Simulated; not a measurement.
# BaPbO3 (Pm-3m): reference runs

How does BaPbO3 come out in PBEsol? The cell is run as given and disturbed.

Everything below comes from runs of the program. Logs are shortened: lines on timing, memory, paths and dates and some standing lists are left out, and cuts for length are marked.

**1. The crystal as given**

It takes space group Pm-3m (No. 221, cubic). Conventional cell: a = 4.362 Å, b = 4.362 Å, c = 4.362 Å, α = 90.00°, β = 90.00°, γ = 90.00°. Pb (site symmetry m-3m) has 6 O at 2.18 Å as nearest neighbours. Around Ba (site symmetry m-3m) lie 12 O at 3.08 Å. O (site symmetry 4/mmm) is surrounded by 2 Pb at 2.18 Å.

The cell comes from a database or a generator and needn't be the stable form of this composition.

**2. Single point, PBEsol**

input.yaml

```yaml
crystal:
  lattice:
    - [4.362221, 0.0, 0.0]
    - [0.0, 4.362221, 0.0]
    - [0.0, 0.0, 4.362221]
  atoms:
    - { symbol: Pb, position: [0.0, 0.0, 0.0] }
    - { symbol: Ba, position: [0.5, 0.5, 0.5] }
    - { symbol: O, position: [0.5, 0.0, 0.0] }
    - { symbol: O, position: [0.0, 0.0, 0.5] }
    - { symbol: O, position: [0.0, 0.5, 0.0] }
hamiltonian:
  xc: pbesol
  pseudopotentials: { kind: paw }
kpoints:
  mp_grid: { grid: [6, 6, 6] }
scf:
  occupations: { method: fermi_dirac, width: 0.05 }
output:
  forces: true
  stress: true
  eigenvalues: true
```

Potentials or basis: built-in PAW.

The run is started by

```
$ dft run input.yaml --threads 2 --pin off --max-ram 5632MiB --backend cpu --events-out ev --progress --plain --runs-dir out
```

Output:

```text
Warning: RAYON_NUM_THREADS=2 ignored (pool sized by the plan → 2); use --threads N
Engine: dft, aarch64-unknown-linux-gnu
Pseudopotentials: kind: paw
Pseudopotential: Pb, paw, valence charge 14, recommended cutoff 420 eV (normal), Pb.paw
Pseudopotential: Ba, paw, valence charge 10, recommended cutoff 420 eV (normal), Ba.paw
Pseudopotential: O, paw, valence charge 6, recommended cutoff 420 eV (normal), O.paw
Functional definition: PBEsol
  exchange = pbesol_x
  correlation = pbesol_c
Crystal: 5 atoms, lattice volume = 83.009 Å³
Basis set: ecut = 420 eV, 1647 PW (Γ), exchange–correlation on 60×60×60 points (8 copies of the dense FFT grid, shifted against one another)
Bands: 26, of which v1, the nominal top of the filled ones, is band 21 counted from 1 (20 counted from 0)
Symmetry: 48 space group operations
Space group: Pm-3m (ITA 221), of the structure as read, at distance tolerance 4.4e-5 Å
k-points: 20 of 216
Non-local potential: Pb, projectors of the file, l = 0: 2, l = 1: 2, l = 2: 2, l = 3: 2
Non-local potential: Ba, projectors of the file, l = 0: 3, l = 1: 2, l = 2: 2, l = 3: 2
Non-local potential: O, projectors of the file, l = 0: 2, l = 1: 2, l = 2: 1
PAW form: soft (Blöchl's): semilocal exchange-correlation on the pseudo side does not see the compensation charge
PAW frozen core: Pb, regenerated for the run's functional, and the local potential with it (the file was generated under x = pbe(κ = 0.804, μ = 0.2195149727645171), c = pbe(β = 0.06672455060314922))
PAW frozen core: Ba, regenerated for the run's functional, and the local potential with it (the file was generated under x = pbe(κ = 0.804, μ = 0.2195149727645171), c = pbe(β = 0.06672455060314922))
PAW frozen core: O, regenerated for the run's functional, and the local potential with it (the file was generated under x = pbe(κ = 0.804, μ = 0.2195149727645171), c = pbe(β = 0.06672455060314922))
PAW one-centre angular grid: Pb, 590 points (default); XC on 64 Gauss nodes
PAW one-centre angular grid: Ba, 194 points (default); XC on 64 Gauss nodes
PAW one-centre angular grid: O, 110 points (default); XC on 64 Gauss nodes
Initial density: superposition of atomic densities (neutral atoms: chi_scale 0, normalization atom), corrected by the library's trained network
Initial wavefunctions: pseudopotential atomic-orbital guess
Functional: x = pbesol(κ = 0.804, μ = 0.12345679012345678), c = pbesol(β = 0.046)
SCF iter   1: F=—  HF=-19301.095885 eV  |F-HF|=—  |Δ(HF+E_count)|=         —  Δρ=1.51e-2  dr2=1.68e-1  ethr=1.77e-3  ⟨swp⟩=9.4  Hψ=3227  notcnv=0
preconditioner: auto → Resta (q_TF=auto, 2.435 Å⁻¹)  ε∞=4.0  [insulator: Δε(μ)=0.447 eV  Ē_g=15.273 eV  σ=0.050 eV  W_gap=0.72  n_scr=18 (ndim 8)  ℏωp=26.4 eV  f_vac=0.003  D(μ)=1.06/eV (n_scr^D=6)  ε∞_Penn≈4.0]
SCF iter   2: F=—  HF=-19301.054190 eV  |F-HF|=—  |Δ(HF+E_count)|=   4.17e-2  Δρ=3.93e-3  dr2=1.50e-2  ethr=4.00e-4  ⟨swp⟩=2.5  Hψ=940  notcnv=0  defer=15
SCF iter   3: F=—  HF=-19301.051025 eV  |F-HF|=—  |Δ(HF+E_count)|=   3.17e-3  Δρ=1.07e-3  dr2=5.08e-4  ethr=3.57e-5  ⟨swp⟩=2.1  Hψ=733  notcnv=0  defer=15
SCF iter   4: F=—  HF=-19301.051033 eV  |F-HF|=—  |Δ(HF+E_count)|=   8.63e-6  Δρ=2.79e-4  dr2=7.79e-5  ethr=1.21e-6  ⟨swp⟩=2.4  Hψ=859  notcnv=0  defer=15
SCF iter   5: F=—  HF=-19301.050814 eV  |F-HF|=—  |Δ(HF+E_count)|=   2.20e-4  Δρ=4.47e-5  dr2=2.87e-6  ethr=1.86e-7  ⟨swp⟩=2.0  Hψ=694  notcnv=0  defer=15
SCF iter   6: F=-19301.050814 eV  HF=-19301.050814 eV  |F-HF|=3.14e-8  |Δ(HF+E_count)|=   6.08e-7  Δρ=8.18e-6  dr2=8.62e-8  ethr=2.38e-10  ⟨swp⟩=11.0  Hψ=3481  notcnv=0
SCF 1 converged in 6 iterations: F = -19301.050814 eV  dr2 = 8.62e-8
SCF converged after 6 iterations
Free energy (F): -19301.050814 eV
Harris-Foulkes:  -19301.050814 eV  (|F-HF|=3.14e-8)
Internal energy: -19301.041987 eV  (E = F + TS)
E sigma→0 (E₀):  -19301.046400 eV
Entropy (-TS):   -0.008828 eV (-1.766 meV/atom)
Fermi energy:    8.331245 eV
--- Per-component energies (eV) ---
  E_band       = -49.095550
  E_kinetic    = 979.452008
  E_local      = -2413.600588  (includes V_loc(G=0)·N_el)
  E_nonlocal   = 559.924744
  E_hartree    = 932.474748
  E_xc         = -600.436802
  E_vxc        = -544.346653  (∫ρ·V_xc dr)
  E_paw        = -15863.071825  (= ΣΔE_a)
  E_vpaw       = -495.491407  (= ΣTr[D̂ρ^β])
  E_aug_tail   = 0.007086  (compensation charges beyond the density's cutoff)
  E_ewald      = -2896.110772
  E_core_change = 0.319413  (= ΣΔE_core)
  E_smearing   = -0.008828  (= −TS)
  E_closure    = 0.000000  (closes the sum)
  Σ components = -19301.050814   (vs F -19301.050814, Δ=0.00e0)
--- Forces (eV/Å), atoms counted from 1 ---
  atom   1  Pb    -0.00000000     0.00000000     0.00000000
  atom   2  Ba     0.00000000    -0.00000000     0.00000000
  atom   3  O     -0.00000000    -0.00000000    -0.00000000
  atom   4  O      0.00000000     0.00000000     0.00000000
  atom   5  O      0.00000000    -0.00000000     0.00000000
  max |Σ_I F_I| component: 1.62e-29 eV/Å
--- Stress (GPa, compression-positive) ---
       -5.452292       0.000000       0.000000
       -0.000000      -5.452292       0.000000
        0.000000       0.000000      -5.452292
  P = ⅓ Tr σ = -5.4523 GPa (-54.523 kbar)
--- Band table (eV; the first three rows and the last of 20) ---
  k-point 0: bands = ["-17.0918", "-9.0800", "-9.0800", "-8.8181", "-6.7407", "-6.7407", "-6.7407", "-4.5409", "-4.5409", "-2.2185", "-2.2185", "-2.2185", "4.2889", "4.2889", "4.2889", "6.0874", "7.4325", "7.4325", "7.4325", "7.7280", "7.7280", "7.7280", "12.9334", "12.9334", "14.3068", "15.1302"]
  k-point 1: bands = ["-17.0839", "-9.0779", "-9.0138", "-8.7143", "-6.7502", "-6.7502", "-6.7404", "-4.9452", "-4.5392", "-2.1913", "-2.1913", "-2.1686", "3.7471", "4.2892", "4.2892", "6.4903", "7.2877", "7.3853", "7.3853", "7.6787", "7.6787", "8.3199", "13.2805", "13.2973", "14.7852", "15.1790"]
  k-point 2: bands = ["-17.0680", "-9.0738", "-9.0220", "-8.2151", "-6.7689", "-6.7689", "-6.7398", "-5.8605", "-4.5359", "-2.1361", "-2.1361", "-2.1007", "3.2270", "4.2801", "4.2801", "6.4127", "7.0308", "7.3189", "7.3189", "7.5751", "7.5751", "10.0811", "14.0051", "14.0562", "15.2856", "15.8224"]
  k-point 19: bands = ["-17.0140", "-7.7215", "-7.7215", "-7.7215", "-7.1339", "-7.1339", "-6.8204", "-6.8204", "-6.8204", "-2.4366", "-2.4366", "-2.4366", "-0.7923", "6.9416", "6.9416", "6.9416", "8.1705", "8.1705", "8.2697", "8.2697", "8.2697", "12.9007", "12.9007", "12.9007", "14.4210", "16.9405"]
```

Wall time 1.9 s (2 threads of Arm Neoverse V1, shared host); peak memory 0.35 GiB.

Results:

| Property | Result |
| --- | --- |
| Free energy | -19301.0508 eV |
| Pressure | -5.5 GPa |
| Band gap on the k mesh | none (metal or under the smearing width) |

Caveat: the pressure holds a Pulay correction of +0.5 GPa for the finite cutoff; the PAW data sets come from PBE, with cores solved anew for the run's functional, which leaves a small shift of forces and pressure. The run has no spin-orbit coupling, so splittings on Ba, Pb are missing.

**3. Single point, PBEsol (atoms moved at random, drawn with an rms of 0.05 Å)**

input.yaml

```yaml
crystal:
  lattice:
    - [4.362221, 0.0, 0.0]
    - [0.0, 4.362221, 0.0]
    - [0.0, 0.0, 4.362221]
  atoms:
    - { symbol: Pb, position: [0.002011, 0.003863, -0.003341] }
    - { symbol: Ba, position: [0.513318, 0.50921, 0.50014] }
    - { symbol: O, position: [0.493326, -0.001946, -0.009073] }
    - { symbol: O, position: [0.009763, -0.00044, 0.497252] }
    - { symbol: O, position: [0.001211, 0.491515, 0.002217] }
hamiltonian:
  xc: pbesol
  pseudopotentials: { kind: paw }
kpoints:
  mp_grid: { grid: [6, 6, 6] }
scf:
  occupations: { method: fermi_dirac, width: 0.05 }
output:
  forces: true
  stress: true
  eigenvalues: true
```

Potentials or basis: built-in PAW.

The run is started by

```
$ dft run input.yaml --threads 2 --pin off --max-ram 5632MiB --backend cpu --events-out ev --progress --plain --runs-dir out
```

Wall time 14 s (2 threads of Arm Neoverse V1, shared host); peak memory 0.44 GiB.

The run converged. Its results:

- Free energy: -19301.0183 eV
- Pressure: -5.2 GPa
- Largest force: 0.686 eV/Å
- Band gap on the k mesh: none (metal or under the smearing width)

Forces in eV/Å, atoms in the order of the input:
```
Pb  -0.261 -0.478  0.059
Ba  -0.112 -0.030 -0.018
O    0.586 -0.084 -0.001
O   -0.112 -0.086 -0.026
O   -0.101  0.678 -0.014
```

Stress tensor (GPa, compression positive):
```
-5.23 -0.01  0.02
-0.01 -4.95  0.03
 0.02  0.03 -5.37
```

Levels at points of the mesh, in eV from the Fermi level:
| k point | band 19 | band 20 | band 21 | band 22 | band 23 | band 24 |
| --- | --- | --- | --- | --- | --- | --- |
| (0.00, 0.00, 0.00) | -0.90 | -0.60 | -0.60 | -0.60 | 4.61 | 4.61 |
| (0.00, 0.00, -0.50) | -1.02 | -0.83 | -0.82 | 2.83 | 6.05 | 6.06 |
| (0.00, -0.50, 0.00) | -1.02 | -0.83 | -0.82 | 2.83 | 6.06 | 6.07 |
| (0.00, -0.50, -0.50) | -1.10 | -0.17 | -0.11 | 4.54 | 6.64 | 6.85 |
| (-0.50, 0.00, 0.00) | -1.02 | -0.82 | -0.82 | 2.84 | 6.06 | 6.07 |
| (-0.50, 0.00, -0.50) | -1.12 | -0.17 | -0.10 | 4.54 | 6.65 | 6.81 |
| (-0.50, -0.50, 0.00) | -1.14 | -0.17 | -0.11 | 4.55 | 6.64 | 6.84 |
| (-0.50, -0.50, -0.50) | -0.07 | -0.07 | -0.06 | 4.55 | 4.58 | 4.59 |

Caveat: the pressure holds a Pulay correction of +0.5 GPa for the finite cutoff; the PAW data sets come from PBE, with cores solved anew for the run's functional, which leaves a small shift of forces and pressure.
